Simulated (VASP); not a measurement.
The system is TaAgO3.

```
Ta Ag O
1.0
     2.76405    1.59583    4.57197
    -2.76405    1.59583    4.57197
     0.00000   -3.19165    4.57197
Ta Ag O
2 2 6
Cartesian
  0.0000 0.0000 0.0000
  0.0000 0.0000 6.8580
  0.0000 0.0000 3.4180
  0.0000 0.0000 10.2760
  0.3038 1.6423 8.0147
  -1.5741 -0.5581 8.0147
  1.2704 -1.0842 8.0147
  1.4937 0.5116 5.7287
  -0.3038 -1.5494 5.7287
  -1.1899 1.0378 5.7287
```

| Property | Result |
| --- | --- |
| Program | VASP 6.6.1 |
| Task | relaxation of cell and atoms |
| Functional | PBEsol |
| Potentials or basis | VASP PAW PBE potentials, release 64 (Ta_pv, Ag, O) |
| Cutoff | 600 eV |
| k mesh | 6 × 6 × 6 |
| Occupations | gaussian, width 0.03 eV |
| Spin | no spin polarisation |

At the start: pressure 0.6 GPa; volume 12.10 Å³/atom.

Problem. How do energy, volume and symmetry change on relaxing?

Solution. Over 18 steps the energy falls by 15.9 meV/atom and the volume is 11.96 Å³/atom (-1.1 %); space group R-3c (No. 167, to 0.05 Å).

Step by step:
```csv
step,energy change (eV),largest force (eV/Å),pressure (GPa),volume (Å³)
1,0.0000,0.7967,0.58,121.00
2,-0.1096,0.1709,-1.98,121.77
3,-0.1119,0.1127,-2.31,121.92
4,-0.1071,0.2797,3.31,118.93
5,-0.1239,0.1700,0.18,120.53
6,-0.1326,0.1457,0.24,120.36
7,-0.1484,0.1271,0.52,119.85
8,-0.1273,0.2960,1.32,118.82
9,-0.1501,0.1468,0.70,119.64
10,-0.1547,0.0821,-0.76,120.21
11,-0.1547,0.0824,-0.77,120.21
12,-0.1584,0.0104,-0.24,119.80
13,-0.1587,0.0183,-0.06,119.66
14,-0.1590,0.0087,0.07,119.59
15,-0.1590,0.0097,0.21,119.51
16,-0.1590,0.0062,0.15,119.53
17,-0.1591,0.0098,-0.16,119.69
18,-0.1591,0.0068,-0.01,119.62
```

Final structure:
```
Ta Ag O
1.0
     2.73810    1.58084    4.60583
    -2.73810    1.58084    4.60583
     0.00000   -3.16168    4.60583
Ta Ag O
2 2 6
Direct
  0.00066 0.00066 0.00066
  0.50066 0.50066 0.50066
  0.25020 0.25020 0.25020
  0.75020 0.75020 0.75020
  0.81958 0.68152 0.25024
  0.25024 0.81958 0.68152
  0.68152 0.25024 0.81958
  0.75024 0.18152 0.31958
  0.18152 0.31958 0.75024
  0.31958 0.75024 0.18152
```

Caveat: the PAW data sets were made with another functional, which shifts forces and pressure a little.

The PBEsol cell relaxation behind this (10 atoms in its input) took 9.2 min of wall time on 4 MPI ranks of Intel Xeon Platinum 8488C (Sapphire Rapids). Command: `mpirun -np 4 vasp_std > vasp.out`. The host was shared, so the time is rough.
